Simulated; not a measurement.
The following input was run with an electronic-structure code.

```yaml
crystal:
  lattice:
    - [3.96569089, 0.0, 0.0]
    - [0.0, 3.96569089, 0.0]
    - [0.0, 0.0, 3.96569089]
  atoms:
    - { symbol: Sn, position: [0.0, 0.0, 0.0] }
    - { symbol: Pd, position: [0.5, 0.5, 0.0] }
    - { symbol: Pd, position: [0.0, 0.5, 0.5] }
    - { symbol: Pd, position: [0.5, 0.0, 0.5] }
basis:
  ecutwfc: 420
kpoints:
  mp_grid: { grid: [10, 10, 10] }
hamiltonian:
  xc: pbe
scf:
  occupations: { method: gaussian, width: 0.1 }
output:
  forces: true
  stress: true
  eigenvalues: true
  populations: true
```

Launched with
```bash
dft run input.yaml --threads 1 --pin off --max-ram 1331MiB --backend cpu --events-out ev --progress --plain --runs-dir out
```

These are results of DFT PBE, scalar-relativistic, plane waves, PAW, not measurements.

Abridged output (final results; tables in files aren't shown):

```
SCF 1 converged in 6 iterations: F = -26944.678650 eV  dr2 = 2.97e-8
SCF converged after 6 iterations
Free energy (F): -26944.678650 eV
Harris-Foulkes:  -26944.678650 eV  (|F-HF|=1.22e-8)
Internal energy: -26944.674000 eV  (E = F + TS)
E sigma→0 (E₀):  -26944.676325 eV
Entropy (-TS):   -0.004650 eV (-1.163 meV/atom)
Fermi energy:    19.287734 eV
--- Per-component energies (eV) ---
  E_band       = -411.909682
  E_kinetic    = 1736.880147
  E_local      = -6011.295326  (includes V_loc(G=0)·N_el)
  E_nonlocal   = 620.691110
  E_hartree    = 2664.478212
  E_xc         = -891.276573
  E_vxc        = -735.038841  (∫ρ·V_xc dr)
  E_paw        = -15392.548079  (= ΣΔE_a)
  E_vpaw       = -1352.114146  (= ΣTr[D̂ρ^β])
  E_aug_tail   = 0.000632  (compensation charges beyond the density's cutoff)
  E_ewald      = -9671.604123
  E_smearing   = -0.004650  (= −TS)
--- Forces (eV/Å), atoms counted from 1 ---
  atom   1  Sn     0.00000000     0.00000000     0.00000000
  atom   2  Pd     0.00000000     0.00000000     0.00000000
  atom   3  Pd     0.00000000     0.00000000     0.00000000
  atom   4  Pd     0.00000000     0.00000000     0.00000000
--- Stress (GPa, compression-positive) ---
        9.576464       0.000000       0.000000
        0.000000       9.576464       0.000000
        0.000000       0.000000       9.576464
  P = ⅓ Tr σ = 9.5765 GPa (95.765 kbar)
--- Band table (eV; the first three rows and the last of 56) ---
  k-point 0: bands = ["-64.8850", "-64.8422", "-64.8422", "-30.7343", "-30.7343", "-30.7343", "-30.6404", "-30.6404", "-30.6404", "-30.4517", "-30.4517", "-30.4517", "-2.1138", "-2.1138", "-2.0957", "-2.0957", "-2.0957", "8.8702", "13.8539", "14.7927", "14.7927", "14.8304", "14.8304", "14.8304", "17.1632", "17.1632", "17.1632", "18.2775", "18.2775", "18.7947", "19.1046", "19.1046", "19.1046", "19.2700", "19.2700", "19.2700", "23.5760", "26.8886", "26.8886", "28.5451", "28.5451"]
  k-point 1: bands = ["-64.8840", "-64.8431", "-64.8422", "-30.7314", "-30.7314", "-30.7301", "-30.6413", "-30.6413", "-30.6407", "-30.4565", "-30.4538", "-30.4538", "-2.1127", "-2.1098", "-2.0955", "-2.0946", "-2.0946", "8.9702", "13.9224", "14.7219", "14.8525", "14.8525", "14.8548", "14.8713", "17.0072", "17.0072", "17.1234", "18.0999", "18.2744", "18.7222", "18.7276", "18.7276", "18.7653", "19.2702", "19.8567", "19.8567", "23.8895", "26.8779", "26.9336", "28.5219", "28.5219"]
  k-point 2: bands = ["-64.8814", "-64.8458", "-64.8422", "-30.7233", "-30.7233", "-30.7184", "-30.6441", "-30.6441", "-30.6414", "-30.4700", "-30.4594", "-30.4594", "-2.1095", "-2.0990", "-2.0949", "-2.0919", "-2.0919", "9.2618", "14.0908", "14.4839", "14.9055", "14.9055", "14.9228", "15.0972", "16.7164", "16.7164", "17.0156", "17.5235", "18.2498", "18.3035", "18.3232", "18.3232", "18.5263", "19.2707", "20.7508", "20.7508", "24.1290", "26.8476", "27.2665", "28.1278", "28.1278"]
  k-point 55: bands = ["-64.8563", "-64.8563", "-64.8563", "-30.7592", "-30.7592", "-30.7592", "-30.7068", "-30.5605", "-30.5605", "-30.5605", "-30.4155", "-30.4155", "-2.1100", "-2.1100", "-2.1100", "-2.0532", "-2.0532", "10.7812", "14.6701", "14.6701", "14.6701", "16.1584", "16.1584", "16.1584", "16.7431", "16.7431", "16.7431", "17.3140", "17.3140", "17.3140", "17.5448", "17.5448", "18.9151", "18.9151", "18.9151", "19.9473", "20.2773", "24.2441", "24.2441", "24.2441", "33.1263"]
--- Löwdin populations: 4 sites ---
  site symbol q [e]
     0     Sn     14.9751
     1     Pd     17.4078
     2     Pd     17.4078
     3     Pd     17.4078
  spilling = 0.011784 (of n_electrons = 68.000000)
```

The calculation finished and met its thresholds.

The PBE single point behind this (4 atoms in its input) took 8.3 s of wall time on one thread (processor not recorded). The program was a development build.
